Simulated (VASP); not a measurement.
Input of a VASP 6.6.1 run:

INCAR

```
SYSTEM = SrB6
ALGO     = Fast           ! electronic algorithm
EDIFF    = 1E-6           ! SCF threshold, eV
ENCUT    = 520            ! plane-wave cutoff, eV
GGA      = PE             ! functional
ISIF     = 2              ! what is computed and relaxed
ISMEAR   = 0              ! smearing method
KPAR     = 2            
LASPH    = .True.         ! aspherical terms in the spheres
LCHARG   = .False.        ! write CHGCAR
LREAL    = .False.        ! projectors in reciprocal space
LWAVE    = .False.        ! write WAVECAR
NBANDS   = 23             ! bands
NELM     = 80             ! most SCF steps
PREC     = Accurate       ! precision mode
SIGMA    = 0.02           ! smearing width, eV
```

KPOINTS

```
k-points
0
Gamma
  6 6 6
  0 0 0
```

POSCAR

```
SrB6
1.0
    4.1900000000      0.0000000000      0.0000000000
    0.0000000000      4.1900000000      0.0000000000
    0.0000000000      0.0000000000      4.1900000000
Sr B
1 6
Direct
    0.0000000000      0.0000000000      0.0000000000
    0.5000000000      0.7930000000      0.5000000000
    0.5000000000      0.2070000000      0.5000000000
    0.7930000000      0.5000000000      0.5000000000
    0.2070000000      0.5000000000      0.5000000000
    0.5000000000      0.5000000000      0.7930000000
    0.5000000000      0.5000000000      0.2070000000
```

The input KPOINTS_OPT:

```
path GXMGRX,MR
15
line-mode
reciprocal
 0.0000000000  0.0000000000  0.0000000000  G
 0.0000000000  0.5000000000  0.0000000000  X

 0.0000000000  0.5000000000  0.0000000000  X
 0.5000000000  0.5000000000  0.0000000000  M

 0.5000000000  0.5000000000  0.0000000000  M
 0.0000000000  0.0000000000  0.0000000000  G

 0.0000000000  0.0000000000  0.0000000000  G
 0.5000000000  0.5000000000  0.5000000000  R

 0.5000000000  0.5000000000  0.5000000000  R
 0.0000000000  0.5000000000  0.0000000000  X

 0.5000000000  0.5000000000  0.0000000000  M
 0.5000000000  0.5000000000  0.5000000000  R
```

Potentials or basis: VASP PAW PBE potentials, release 64 (Sr_sv, B).

Run with:

```console
$ cat potpaw_PBE.64/Sr_sv/POTCAR potpaw_PBE.64/B/POTCAR > POTCAR
$ mpirun -np 2 vasp_std > vasp.out
```

**Question.** What does it give for the band gap along the path?

**Answer.** 0.16 eV, direct.

**Question.** Estimate the band gap on the k mesh.

**Answer.** 0.16 eV, direct.

**Question.** Predict the pressure.

**Answer.** 2.3 GPa.

**Question.** Estimate the largest force.

**Answer.** 0.962 eV/Å.

Forces in eV/Å, atoms in the order of the input:
```
Sr   0.000  0.000  0.000
B    0.000  0.962  0.000
B    0.000 -0.962  0.000
B    0.962  0.000  0.000
B   -0.962  0.000  0.000
B    0.000  0.000  0.962
B    0.000  0.000 -0.962
```

**The experiment to reproduce.**

“Bulk Band Gaps in Divalent Hexaborides”, 2001, arxiv:cond-mat/0107429 reports, for a bulk crystal of SrB6: band gap 1.15 ± 0.1 eV.

Against the measured gap of SrB6, 1.15 eV (“Bulk Band Gaps in Divalent Hexaborides”, 2001, arxiv:cond-mat/0107429), the calculated 0.16 eV is off by -0.99 eV. Spin-orbit coupling on Sr is left out. The value is that of PBE, without temperature or zero-point motion. Semilocal functionals fall short of measured gaps as a rule.

Cost: the PBE band structure behind this (7 atoms in its input) needed 41 s of wall time on 2 MPI ranks of Intel Xeon Platinum 8259CL (Skylake/Cascade Lake). The host was shared, so the time is rough.
